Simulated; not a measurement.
## CuH: quadrupole couplings from first principles

```
Cu H
1.0
     2.89300    0.00000    0.00000
    -1.44650    2.50541    0.00000
     0.00000    0.00000    4.61400
Cu H
2 2
Direct
  0.33333 0.66667 0.00000
  0.66667 0.33333 0.50000
  0.33333 0.66667 0.38500
  0.66667 0.33333 0.88500
```

Atoms are numbered in the order listed.

The cell comes from COD entry 9008866, which wasn't checked; take it as a given geometry.

All numbers are computed: DFT, PBE, all-electron PAW with datasets made for the crystal, scalar-relativistic; DFT, PBE, PAW with the program's default frozen-core files, scalar-relativistic.

For the crystal-made all-electron datasets (AE datasets): a Γ-centred 14×14×8 k mesh, Fermi–Dirac smearing of 0.08 eV, cutoff 400 eV (chosen by the program for this cell), no spin polarisation. PAW takes a cutoff of 420 eV at this cell. The runs share mesh, smearing and spin set-up.

Vzz is the principal value of largest size of the traceless field-gradient tensor, in 10²¹ V/m², and η = (Vxx − Vyy)/Vzz with |Vzz| ≥ |Vyy| ≥ |Vxx|.

| site | site symmetry | Vzz (η), AE datasets | Vzz (η), PAW |
| --- | --- | --- | --- |
| Cu1 | 3m. | 0.50 (η = 0.00) | 0.49 (η = 0.00) |
| H3 | 3m. | -0.08 (η = 0.00) | -0.08 (η = 0.00) |

Task: Taking Q(Cu-63) = -0.22 b, what quadrupole coupling constant follows at Cu1 from AE datasets?

Result: Cq = eQVzz/h = 24.180 MHz × -0.22 × (0.50) = -2.66 MHz.

Cost: of two timed runs behind this (inputs of 4 atoms), the shorter took 42 s of wall time and the longer 48 s, on one thread (processor not recorded). The program was a development build.
